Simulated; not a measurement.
# BaTiO3 (P1): band structure with PBEsol

Aim: the band structure of BaTiO3 with PBEsol.

Everything below comes from runs of the program. Logs are shortened: lines on timing, memory, paths and dates and some standing lists are left out, and cuts for length are marked.

### 1 The structure

The typed cell holds 10 atoms: a = 3.803 Å, b = 4.131 Å, c = 7.975 Å, α = 89.10°, β = 88.33°, γ = 89.36°.

### 2 Band structure, PBEsol

input.yaml

```yaml
crystal:
  lattice:
    - [-3.80268156, -0.05658243, -0.02181512]
    - [-0.02191438, -0.03167986, -4.13033488]
    - [-0.11316485, -7.97351199, -0.06307272]
  atoms:
    - { symbol: Ba, position: [0.04486322, 0.90916552, 0.49511477] }
    - { symbol: Ba, position: [0.00814907, 0.9218096, 0.02441397] }
    - { symbol: Ti, position: [0.45719229, 0.52057169, 0.20538669] }
    - { symbol: Ti, position: [0.50231709, 0.47064326, 0.76225275] }
    - { symbol: O, position: [0.48144089, 0.03993233, 0.24039032] }
    - { symbol: O, position: [0.45628989, 0.07297889, 0.69356516] }
    - { symbol: O, position: [0.5380255, 0.54058565, 0.44980358] }
    - { symbol: O, position: [0.5290554, 0.55799572, 0.03050014] }
    - { symbol: O, position: [0.98202325, 0.45739828, 0.26038045] }
    - { symbol: O, position: [0.00064341, 0.50891906, 0.83819216] }
hamiltonian:
  xc: pbesol
  pseudopotentials: { kind: paw }
kpoints:
  mp_grid: { grid: [7, 7, 4] }
  band_path:
    path:
      - [[0.0, -0.5, 0.0], [0.0, 0.0, 0.0], [-0.5, 0.0, 0.0]]
      - [[-0.5, -0.5, 0.0], [0.0, 0.0, 0.0], [0.0, 0.0, -0.5]]
      - [[0.0, -0.5, -0.5], [0.0, 0.0, 0.0], [-0.5, 0.0, -0.5]]
      - [[-0.5, -0.5, -0.5], [0.0, 0.0, 0.0]]
    npoints: 10
scf:
  occupations: { method: fermi_dirac, width: 0.05 }
  n_extra_bands: 25
output:
  forces: true
  stress: true
  eigenvalues: true
  fatbands: false
  write_density: true
  write_potential: true
  elf: true
  volumetric_format: npy
```

Potentials or basis: built-in PAW.

Launch:

```
$ dft run input.yaml --threads 4 --pin off --max-ram 11264MiB --backend cpu --events-out ev --progress --plain --runs-dir out
```

The log of the run:

```text
Warning: RAYON_NUM_THREADS=4 ignored (pool sized by the plan → 4); use --threads N
scf.n_extra_bands = 25 over 40 filled bands (N_el = 80.0): the run solves 65 bands
Engine: dft, aarch64-unknown-linux-gnu
Pseudopotentials: kind: paw
Pseudopotential: Ba, paw, valence charge 10, recommended cutoff 420 eV (normal), Ba.paw
Pseudopotential: Ti, paw, valence charge 12, recommended cutoff 420 eV (normal), Ti.paw
Pseudopotential: O, paw, valence charge 6, recommended cutoff 420 eV (normal), O.paw
Functional definition: PBEsol
  exchange = pbesol_x
  correlation = pbesol_c
Crystal: 10 atoms, lattice volume = 125.197 Å³
Basis set: ecut = 420 eV, 2447 PW (Γ), exchange–correlation on 54×60×108 points (8 copies of the dense FFT grid, shifted against one another)
Bands: 65, of which v1, the nominal top of the filled ones, is band 40 counted from 1 (39 counted from 0)
Symmetry: 1 space group operations
Space group: P1 (ITA 1), of the structure as read, at distance tolerance 5.0e-5 Å
k-points: 99 of 196 (time reversal used)
Non-local potential: Ba, projectors of the file, l = 0: 3, l = 1: 2, l = 2: 2, l = 3: 2
Non-local potential: Ti, projectors of the file, l = 0: 3, l = 1: 2, l = 2: 3, l = 3: 1
Non-local potential: O, projectors of the file, l = 0: 2, l = 1: 2, l = 2: 1
PAW form: soft (Blöchl's): semilocal exchange-correlation on the pseudo side does not see the compensation charge
PAW frozen core: Ba, regenerated for the run's functional, and the local potential with it (the file was generated under x = pbe(κ = 0.804, μ = 0.2195149727645171), c = pbe(β = 0.06672455060314922))
PAW frozen core: Ti, regenerated for the run's functional, and the local potential with it (the file was generated under x = pbe(κ = 0.804, μ = 0.2195149727645171), c = pbe(β = 0.06672455060314922))
PAW frozen core: O, regenerated for the run's functional, and the local potential with it (the file was generated under x = pbe(κ = 0.804, μ = 0.2195149727645171), c = pbe(β = 0.06672455060314922))
PAW one-centre angular grid: Ba, 194 points (default); XC on 64 Gauss nodes
PAW one-centre angular grid: Ti, 590 points (default); XC on 64 Gauss nodes
[... 14 lines left out ...]
NSCF: frozen V_eff on 74 k-points
SCF converged after 7 iterations
Free energy (F): -20044.918403 eV
Harris-Foulkes:  -20044.918403 eV  (|F-HF|=1.31e-8)
Internal energy: -20044.916839 eV  (E = F + TS)
E sigma→0 (E₀):  -20044.917621 eV
Entropy (-TS):   -0.001564 eV (-0.156 meV/atom)
Fermi energy:    11.848018 eV
--- Per-component energies (eV) ---
  E_band       = -257.741289
  E_kinetic    = 1968.055525
  E_local      = -4604.413760  (includes V_loc(G=0)·N_el)
  E_nonlocal   = 424.893566
  E_hartree    = 1838.551268
  E_xc         = -977.957889
  E_vxc        = -1093.415093  (∫ρ·V_xc dr)
  E_paw        = -13241.491826  (= ΣΔE_a)
  E_vpaw       = -629.981985  (= ΣTr[D̂ρ^β])
  E_aug_tail   = 0.015006  (compensation charges beyond the density's cutoff)
  E_ewald      = -5453.362090
  E_core_change = 0.793362  (= ΣΔE_core)
  E_smearing   = -0.001564  (= −TS)
  E_closure    = 0.000000  (closes the sum)
  Σ components = -20044.918403   (vs F -20044.918403, Δ=0.00e0)
--- Forces (eV/Å), atoms counted from 1 ---
  atom   1  Ba     1.86079685     2.29213348    -1.79310564
  atom   2  Ba     0.61005989    -0.48829488    -5.60601821
  atom   3  Ti     2.20737922   -25.79620946     4.78128193
  atom   4  Ti    -0.07816834     2.00396248     0.60665293
  atom   5  O     -0.11829962     1.49425791     1.74456653
  atom   6  O     -1.63196862    -3.18520312     0.06216325
  atom   7  O      0.33274949    -5.45817149     0.45636297
  atom   8  O     -2.37941161    23.36509996    -0.78032774
  atom   9  O     -0.36236849     2.19926592    -0.92140869
  atom  10  O     -0.44074673     3.57320974     1.44982648
  max |Σ_I F_I| component: 5.05e-5 eV/Å
--- Stress (GPa, compression-positive) ---
       23.845248      -7.470296      -1.552998
       -7.470294      52.009094      -1.316516
       -1.552999      -1.316514      14.035042
  P = ⅓ Tr σ = 29.9631 GPa (299.631 kbar)
--- Band table (eV; the first three rows and the last of 99) ---
  k-point 0: bands = ["-46.4188", "-44.2611", "-22.9488", "-22.7724", "-22.7312", "-22.4933", "-20.4112", "-20.3365", "-14.3293", "-13.3079", "-7.3674", "-6.7663", "-6.4433", "-5.4332", "-4.6035", "-4.1445", "0.1282", "0.3502", "0.9231", "1.4697", "1.6008", "1.8249", "5.1998", "5.7625", "5.9421", "7.0385", "7.1597", "7.3683", "7.5848", "7.7636", "8.0325", "8.5275", "8.7897", "9.2413", "9.7503", "10.2398", "10.3179", "10.3817", "11.0872", "11.5790", "12.0190", "13.1108", "13.6964", "13.8838", "14.0594", "14.5240", "15.7964", "15.9918", "16.1068", "16.4264", "16.6304", "17.1700", "18.0775", "18.6132", "19.1413", "19.2315", "19.4672", "19.8333", "20.1869", "20.4014", "20.8518", "21.3356", "21.5630", "21.8571", "21.9193"]
  k-point 1: bands = ["-46.4188", "-44.2611", "-22.9488", "-22.7718", "-22.7309", "-22.4944", "-20.4112", "-20.3365", "-14.3268", "-13.3117", "-7.3613", "-6.7344", "-6.4618", "-5.4495", "-4.6062", "-4.1538", "0.1286", "0.3483", "0.9393", "1.4425", "1.6066", "1.8338", "5.2312", "5.7470", "5.9940", "6.9919", "7.1566", "7.3288", "7.6491", "7.7500", "8.0553", "8.5897", "8.7765", "9.1880", "9.7653", "10.1931", "10.2734", "10.3865", "11.0975", "11.5619", "12.0029", "13.1099", "13.6944", "13.8533", "14.0539", "14.5333", "15.7759", "16.1618", "16.2739", "16.5024", "16.6059", "17.1833", "17.8773", "18.4369", "18.6444", "19.4170", "19.5533", "19.8316", "20.2795", "20.4461", "20.8664", "21.3921", "21.7244", "21.9132", "21.9891"]
  k-point 2: bands = ["-46.4188", "-44.2611", "-22.9487", "-22.7711", "-22.7306", "-22.4955", "-20.4112", "-20.3365", "-14.3243", "-13.3156", "-7.3553", "-6.6958", "-6.4867", "-5.4661", "-4.6090", "-4.1631", "0.1291", "0.3466", "0.9569", "1.4157", "1.6107", "1.8424", "5.2627", "5.7353", "6.0427", "6.9644", "7.1611", "7.2600", "7.7234", "7.7524", "8.0478", "8.6918", "8.7353", "9.1405", "9.7791", "10.0910", "10.2745", "10.3896", "11.1073", "11.5442", "11.9862", "13.1165", "13.7008", "13.8203", "14.0406", "14.5530", "15.7932", "16.2604", "16.3659", "16.5293", "16.9112", "17.1928", "17.4881", "18.0687", "18.5773", "19.3985", "19.7186", "19.8329", "20.3123", "20.4846", "20.8642", "21.3918", "21.9116", "21.9433", "22.1334"]
  k-point 98: bands = ["-46.4168", "-44.2586", "-22.9515", "-22.8157", "-22.7481", "-22.4867", "-20.4988", "-20.3471", "-14.1082", "-13.1062", "-7.1808", "-6.8585", "-6.6237", "-5.0561", "-4.7985", "-4.3337", "0.0131", "0.3835", "0.6612", "1.2581", "1.5185", "1.7128", "5.0787", "5.3994", "6.0340", "6.5908", "6.8875", "7.1458", "7.5273", "7.5806", "7.9142", "8.3783", "8.8366", "9.1998", "9.5151", "9.7504", "10.3477", "10.7432", "11.0977", "11.4357", "12.5475", "12.7681", "13.4521", "13.8191", "14.5564", "15.1540", "16.0005", "16.4010", "16.9103", "17.3374", "17.7301", "17.9473", "18.2931", "18.7422", "19.3354", "19.7881", "19.8678", "20.2472", "20.8161", "21.0046", "21.1784", "21.5393", "21.8770", "21.9563", "22.0286"]
```

Run time: 41 s. Hardware: 4 threads of Arm Neoverse V2, shared host; peak memory 0.99 GiB.

What came out:

```
Free energy             : -20044.9184 eV
Pressure                : 30.0 GPa
Largest force           : 26.328 eV/Å
Band gap on the k mesh  : 0.33 eV, indirect (least direct gap 0.44 eV)
Band gap along the path : 0.28 eV, indirect (least direct gap 0.44 eV)
```

Forces in eV/Å, atoms in the order of the input:
```
Ba    1.861   2.292  -1.793
Ba    0.610  -0.488  -5.606
Ti    2.207 -25.796   4.781
Ti   -0.078   2.004   0.607
O    -0.118   1.494   1.745
O    -1.632  -3.185   0.062
O     0.333  -5.458   0.456
O    -2.379  23.365  -0.780
O    -0.362   2.199  -0.921
O    -0.441   3.573   1.450
```

Stress tensor (GPa, compression positive):
```
23.85 -7.47 -1.55
-7.47 52.01 -1.32
-1.55 -1.32 14.04
```

Levels at the corners of the path, in eV from the valence-band top:
```
point  band 38  band 39  band 40  band 41  band 42  band 43
    X    -1.37    -0.48    -0.45     0.76     1.01     1.97
    Γ    -1.33    -0.62    -0.13     0.31     1.40     1.99
    Y    -0.97    -0.54    -0.34     0.92     1.29     1.82
    L    -0.37    -0.25    -0.05     0.93     1.06     1.88
    Γ    -1.33    -0.62    -0.13     0.31     1.40     1.99
    Z    -1.32    -0.60    -0.16     0.28     1.41     1.99
    N    -1.44    -0.48    -0.40     0.76     0.90     1.98
    Γ    -1.33    -0.62    -0.13     0.31     1.40     1.99
    M    -1.08    -0.62    -0.31     0.82     1.20     1.77
    R    -0.36    -0.32     0.00     0.79     0.94     1.94
    Γ    -1.33    -0.62    -0.13     0.31     1.40     1.99
```

Caveat: the pressure on the cell as given is tens of GPa; the pressure holds a Pulay correction of +0.6 GPa for the finite cutoff; spin-orbit coupling is left out, which moves the levels of the heavy elements; the PAW data sets come from PBE, with cores solved anew for the run's functional, which leaves a small shift of forces and pressure; forces of over 1 eV/Å show positions far from the minimum, so gaps and moduli don't describe the material at rest.
